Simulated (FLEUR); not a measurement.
# TiAu (P-6m2) in FLEUR: a series of runs, part 2 of 2

FLEUR MaX-R8.1 (later development tree). Earlier steps stand in the parts before.

### 3 Equation of state, SCAN, 16.53 Å³/atom (volume scaled by 0.94)

Changes to inp.xml since step 2:

```diff
@@ -27,3 +27,3 @@
       <xi:include xmlns:xi="http://www.w3.org/2001/XInclude" href="sym.xml"> </xi:include>
-      <bulkLattice scale="1.0">
+      <bulkLattice scale="0.9795861087">
          <bravaisMatrix>
@@ -37,3 +37,3 @@
       <species name="Gold (Au)" element="Au" atomicNumber="79">
-         <mtSphere radius="2.5" gridPoints="827" logIncrement="0.016"/>
+         <mtSphere radius="2.42" gridPoints="827" logIncrement="0.016"/>
          <atomicCutoffs lmax="10" lnonsphr="10"/>
@@ -52,3 +52,3 @@
       <species name="Titanium (Ti)" element="Ti" atomicNumber="22">
-         <mtSphere radius="2.5" gridPoints="827" logIncrement="0.015"/>
+         <mtSphere radius="2.42" gridPoints="827" logIncrement="0.015"/>
          <atomicCutoffs lmax="10" lnonsphr="10"/>
```

Potentials or basis: all-electron, FLAPW.

Run with:

```sh
> inpgen -f crystal.txt -profile fastHighL
> # inp.xml edited to the form shown
> fleur_MPI
```

The log of the run:

```text
Welcome to FLEUR        (www.flapw.de)
      MaX-Release 8.1          (www.max-centre.eu)
 func_ids         267         263         267         263
 MetaGGA potential functional detected - V_tau will be computed
 Auxiliary Potential for radial basis: exchange=         117  correlation=         130
The functional 'SCAN exchange of Sun, Ruzsinszky, and Perdew' is an exchange functional, it belongs to the 'MGGA' family and is defined in the reference(s):
[1] J. Sun, A. Ruzsinszky, and J. P. Perdew.,  Phys. Rev. Lett. 115, 036402 (2015)
The functional 'SCAN correlation of Sun, Ruzsinszky, and Perdew' is a correlation functional, it belongs to the 'MGGA' family and is defined in the reference(s):
[1] J. Sun, A. Ruzsinszky, and J. P. Perdew.,  Phys. Rev. Lett. 115, 036402 (2015)
 Using same functional for VXC and EXC

 ========== k-point set info ==========
 Selected k-point list: default-1
 k-point list type: mesh
 10 x 10 x 6
 Number of k points: 56

 ------------Calculation Setup---------------------------
 Number of MPI-tasks      :            1
 Number of PE/node        :            1
 Number of OMP-threads    :            1
 Most efficient MPI parallelization for:
           1           2           4           7           8          14          28          56
 Additional eigenvalue parallelization possible
 Number of basis functions:          346
 Approximate size of matrices (H+S) per k-point:         0.004 GB
 --------------------------------------------------------
The functional 'Hammer, Hansen, and Norskov' is an exchange functional, it belongs to the 'GGA' family and is defined in the reference(s):
[1] B. Hammer, L. B. Hansen, and J. K. Nørskov.,  Phys. Rev. B 59, 7413 (1999)
The functional 'Perdew, Burke & Ernzerhof' is a correlation functional, it belongs to the 'GGA' family and is defined in the reference(s):
[1] J. P. Perdew, K. Burke, and M. Ernzerhof.,  Phys. Rev. Lett. 77, 3865 (1996)
[2] J. P. Perdew, K. Burke, and M. Ernzerhof.,  Phys. Rev. Lett. 78, 1396 (1997)
 Using same functional for VXC and EXC
 Using auxiliary GGA potential for the first iteration of MetaGGA calculation.
 Reset of history
 Reset of history
 Iteration:     1   Distance:      54.83184151 me/bohr^3
The functional 'Hammer, Hansen, and Norskov' is an exchange functional, it belongs to the 'GGA' family and is defined in the reference(s):
[1] B. Hammer, L. B. Hansen, and J. K. Nørskov.,  Phys. Rev. B 59, 7413 (1999)
The functional 'Perdew, Burke & Ernzerhof' is a correlation functional, it belongs to the 'GGA' family and is defined in the reference(s):
[1] J. P. Perdew, K. Burke, and M. Ernzerhof.,  Phys. Rev. Lett. 77, 3865 (1996)
[2] J. P. Perdew, K. Burke, and M. Ernzerhof.,  Phys. Rev. Lett. 78, 1396 (1997)
 Using same functional for VXC and EXC
 Iteration:     2   Distance:      47.94092950 me/bohr^3
The functional 'Hammer, Hansen, and Norskov' is an exchange functional, it belongs to the 'GGA' family and is defined in the reference(s):
[1] B. Hammer, L. B. Hansen, and J. K. Nørskov.,  Phys. Rev. B 59, 7413 (1999)
The functional 'Perdew, Burke & Ernzerhof' is a correlation functional, it belongs to the 'GGA' family and is defined in the reference(s):
[1] J. P. Perdew, K. Burke, and M. Ernzerhof.,  Phys. Rev. Lett. 77, 3865 (1996)
[2] J. P. Perdew, K. Burke, and M. Ernzerhof.,  Phys. Rev. Lett. 78, 1396 (1997)
 Using same functional for VXC and EXC
 Iteration:     3   Distance:      45.30941141 me/bohr^3
The functional 'Hammer, Hansen, and Norskov' is an exchange functional, it belongs to the 'GGA' family and is defined in the reference(s):
[1] B. Hammer, L. B. Hansen, and J. K. Nørskov.,  Phys. Rev. B 59, 7413 (1999)
The functional 'Perdew, Burke & Ernzerhof' is a correlation functional, it belongs to the 'GGA' family and is defined in the reference(s):
[1] J. P. Perdew, K. Burke, and M. Ernzerhof.,  Phys. Rev. Lett. 77, 3865 (1996)
[2] J. P. Perdew, K. Burke, and M. Ernzerhof.,  Phys. Rev. Lett. 78, 1396 (1997)
 Using same functional for VXC and EXC
 Iteration:     4   Distance:      23.96230671 me/bohr^3
The functional 'Hammer, Hansen, and Norskov' is an exchange functional, it belongs to the 'GGA' family and is defined in the reference(s):
[1] B. Hammer, L. B. Hansen, and J. K. Nørskov.,  Phys. Rev. B 59, 7413 (1999)
The functional 'Perdew, Burke & Ernzerhof' is a correlation functional, it belongs to the 'GGA' family and is defined in the reference(s):
[1] J. P. Perdew, K. Burke, and M. Ernzerhof.,  Phys. Rev. Lett. 77, 3865 (1996)
[2] J. P. Perdew, K. Burke, and M. Ernzerhof.,  Phys. Rev. Lett. 78, 1396 (1997)
 Using same functional for VXC and EXC
 Iteration:     5   Distance:      10.46095977 me/bohr^3
The functional 'Hammer, Hansen, and Norskov' is an exchange functional, it belongs to the 'GGA' family and is defined in the reference(s):
[... 74 lines left out ...]
 Using same functional for VXC and EXC
 Iteration:    16   Distance:       0.00338362 me/bohr^3
The functional 'Hammer, Hansen, and Norskov' is an exchange functional, it belongs to the 'GGA' family and is defined in the reference(s):
[1] B. Hammer, L. B. Hansen, and J. K. Nørskov.,  Phys. Rev. B 59, 7413 (1999)
The functional 'Perdew, Burke & Ernzerhof' is a correlation functional, it belongs to the 'GGA' family and is defined in the reference(s):
[1] J. P. Perdew, K. Burke, and M. Ernzerhof.,  Phys. Rev. Lett. 77, 3865 (1996)
[2] J. P. Perdew, K. Burke, and M. Ernzerhof.,  Phys. Rev. Lett. 78, 1396 (1997)
 Using same functional for VXC and EXC
 Iteration:    17   Distance:       0.00054642 me/bohr^3
The functional 'Hammer, Hansen, and Norskov' is an exchange functional, it belongs to the 'GGA' family and is defined in the reference(s):
[1] B. Hammer, L. B. Hansen, and J. K. Nørskov.,  Phys. Rev. B 59, 7413 (1999)
The functional 'Perdew, Burke & Ernzerhof' is a correlation functional, it belongs to the 'GGA' family and is defined in the reference(s):
[1] J. P. Perdew, K. Burke, and M. Ernzerhof.,  Phys. Rev. Lett. 77, 3865 (1996)
[2] J. P. Perdew, K. Burke, and M. Ernzerhof.,  Phys. Rev. Lett. 78, 1396 (1997)
 Using same functional for VXC and EXC
 Iteration:    18   Distance:       0.00079144 me/bohr^3
The functional 'Hammer, Hansen, and Norskov' is an exchange functional, it belongs to the 'GGA' family and is defined in the reference(s):
[1] B. Hammer, L. B. Hansen, and J. K. Nørskov.,  Phys. Rev. B 59, 7413 (1999)
The functional 'Perdew, Burke & Ernzerhof' is a correlation functional, it belongs to the 'GGA' family and is defined in the reference(s):
[1] J. P. Perdew, K. Burke, and M. Ernzerhof.,  Phys. Rev. Lett. 77, 3865 (1996)
[2] J. P. Perdew, K. Burke, and M. Ernzerhof.,  Phys. Rev. Lett. 78, 1396 (1997)
 Using same functional for VXC and EXC
 Iteration:    19   Distance:       0.00007457 me/bohr^3

 ********************************************************************
 Run finished successfully
 Stop message:
   all done
 ********************************************************************
```

Run time: 95 s. Hardware: 1 thread of Intel Xeon at 2.70GHz, shared host; peak memory 0.11 GiB.

Results:

| Property | Result |
| --- | --- |
| Free energy | -541536.4902 eV |
| Band gap on the k mesh | none (metal or under the smearing width) |
| Valence electrons inside the program's atomic spheres | Au 17.30; Ti 10.36 (radii Au 2.42, Ti 2.42 bohr) |

Caveat: the meta-GGA is that of a development version, with a GGA for the radial functions and cores and without core tails.

### 4 Equation of state, SCAN, 16.88 Å³/atom (volume scaled by 0.96)

Changes to inp.xml since step 3:

```diff
@@ -27,3 +27,3 @@
       <xi:include xmlns:xi="http://www.w3.org/2001/XInclude" href="sym.xml"> </xi:include>
-      <bulkLattice scale="0.9795861087">
+      <bulkLattice scale="0.9864848297">
          <bravaisMatrix>
```

Run with:

```sh
> inpgen -f crystal.txt -profile fastHighL
> # inp.xml edited to the form shown
> fleur_MPI
```

Run time: 93 s. Hardware: 1 thread of Intel Xeon at 2.70GHz, shared host; peak memory 0.11 GiB.

Results (log left out):

```
Free energy                                           : -541536.4936 eV
Band gap on the k mesh                                : none (metal or under the smearing width)
Valence electrons inside the program's atomic spheres : Au 17.28; Ti 10.32 (radii Au 2.42, Ti 2.42 bohr)
```

Caveat: the meta-GGA is that of a development version, with a GGA for the radial functions and cores and without core tails.

### 5 Equation of state, SCAN, 17.59 Å³/atom

Changes to inp.xml since step 4:

```diff
@@ -27,3 +27,3 @@
       <xi:include xmlns:xi="http://www.w3.org/2001/XInclude" href="sym.xml"> </xi:include>
-      <bulkLattice scale="0.9864848297">
+      <bulkLattice scale="1.0000000000">
          <bravaisMatrix>
```

Run with:

```sh
> inpgen -f crystal.txt -profile fastHighL
> # inp.xml edited to the form shown
> fleur_MPI
```

Wall time 1.7 min (1 thread of Intel Xeon at 2.70GHz, shared host); peak memory 0.11 GiB.

Results (log left out):

| Quantity | Value |
| --- | --- |
| Free energy | -541536.4619 eV |
| Band gap on the k mesh | none (metal or under the smearing width) |
| Valence electrons inside the program's atomic spheres | Au 17.24; Ti 10.26 (radii Au 2.42, Ti 2.42 bohr) |

Caveat: the meta-GGA is that of a development version, with a GGA for the radial functions and cores and without core tails.

### 6 Equation of state, SCAN, 18.29 Å³/atom (volume scaled by 1.04)

Changes to inp.xml since step 5:

```diff
@@ -27,3 +27,3 @@
       <xi:include xmlns:xi="http://www.w3.org/2001/XInclude" href="sym.xml"> </xi:include>
-      <bulkLattice scale="1.0000000000">
+      <bulkLattice scale="1.0131594038">
          <bravaisMatrix>
```

Potentials or basis: all-electron, FLAPW.

Run with:

```sh
> inpgen -f crystal.txt -profile fastHighL
> # inp.xml edited to the form shown
> fleur_MPI
```

Wall time 1.7 min (1 thread of Intel Xeon at 2.70GHz, shared host); peak memory 0.12 GiB.

Results (log left out):

| Property | Result |
| --- | --- |
| Free energy | -541536.3884 eV |
| Band gap on the k mesh | none (metal or under the smearing width) |
| Valence electrons inside the program's atomic spheres | Au 17.21; Ti 10.21 (radii Au 2.42, Ti 2.42 bohr) |

Caveat: the meta-GGA is that of a development version, with a GGA for the radial functions and cores and without core tails.

### 7 Equation of state, SCAN, 18.64 Å³/atom (volume scaled by 1.06)

Changes to inp.xml since step 6:

```diff
@@ -27,3 +27,3 @@
       <xi:include xmlns:xi="http://www.w3.org/2001/XInclude" href="sym.xml"> </xi:include>
-      <bulkLattice scale="1.0131594038">
+      <bulkLattice scale="1.0196128224">
          <bravaisMatrix>
```

Run with:

```sh
> inpgen -f crystal.txt -profile fastHighL
> # inp.xml edited to the form shown
> fleur_MPI
```

Wall time 95 s (1 thread of Intel Xeon at 2.70GHz, shared host); peak memory 0.11 GiB.

It converged, with:

```yaml
Free_energy: -541536.3388 eV
Band_gap_on_the_k_mesh: none (metal or under the smearing width)
Valence_electrons_inside_the_program's_atomic_spheres: Au 17.20; Ti 10.19 (radii Au 2.42, Ti 2.42 bohr)
```

Caveat: the meta-GGA is that of a development version, with a GGA for the radial functions and cores and without core tails.

### 8 Equation of state, SCAN

This step only gathers the single runs of the series.

Results:

```yaml
Equilibrium_volume: 16.79 Å³/atom
Bulk_modulus_at_fixed_shape_and_positions: 149 GPa
```

Energy against volume, from the lowest point:
```csv
volume (Å³/atom),energy (meV/atom)
16.533,1.70
16.884,0.00
17.588,15.85
18.291,52.60
18.643,77.41
```

Caveat: the meta-GGA is that of a development version, with a GGA for the radial functions and cores and without core tails; the cell was scaled at fixed shape and fractional positions, which overstates the stiffness of a crystal with free parameters, most of all of layers and chains. Spin-orbit coupling is left out, which matters for the levels of Au.
